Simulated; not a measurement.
BaC2:

```
CELL_PARAMETERS angstrom
-2.20352 2.20352 3.63449
2.20352 -2.20352 3.63449
2.20352 2.20352 -3.63449
ATOMIC_POSITIONS crystal
Ba 0.00000 0.00000 0.00000
C 0.41299 0.41299 0.00000
C 0.58701 0.58701 0.00000
```

The cell comes from a database or a generator and needn't be the stable form of this composition.

Base run:

- Program: an electronic-structure code
- Functional: r2SCAN
- Potentials or basis: built-in PAW
- Cutoff: 500 eV
- Density cutoff: 2000 eV
- k mesh: 9 × 9 × 9
- Occupations: fermi-dirac, width 0.05 eV
- Spin: no spin polarisation

Its results: band gap on the k mesh 2.00 eV, indirect (least direct gap 2.69 eV); pressure -1.3 GPa; largest force 0.719 eV/Å.

Question: The run is repeated on the same cell with these changes: functional from r2SCAN to LDA; cutoff from 500 eV to 420 eV; density cutoff from 2000 eV to 1680 eV. What comes out?

Answer: Band gap on the k mesh 1.53 eV, indirect (least direct gap 2.25 eV); pressure -4.2 GPa; largest force 0.595 eV/Å.

r2SCAN gives the wider gap, since meta-GGAs in the generalised Kohn-Sham scheme recover part of the derivative discontinuity.

Caveats: spin-orbit coupling is left out, which moves the levels of the heavy elements; the PAW data sets come from PBE, with cores solved anew for the run's functional, which leaves a small shift of forces and pressure.

A k mesh can miss the band edges.

Not every run made on this cell is shown here.

Wall times with 3 atoms in the input: r2SCAN band structure, 11 s on 2 threads of Intel Xeon at 2.7 GHz; LDA band structure, 13 s on one thread of Intel Xeon at 2.3 GHz. Launch command of the longer: `dft run input.yaml --threads 1 --pin off --max-ram 3584MiB --backend cpu --events-out ev --progress --plain --runs-dir out`. The times give a sense of scale, and aren't a controlled comparison. The hosts were shared, and the program was a development build.
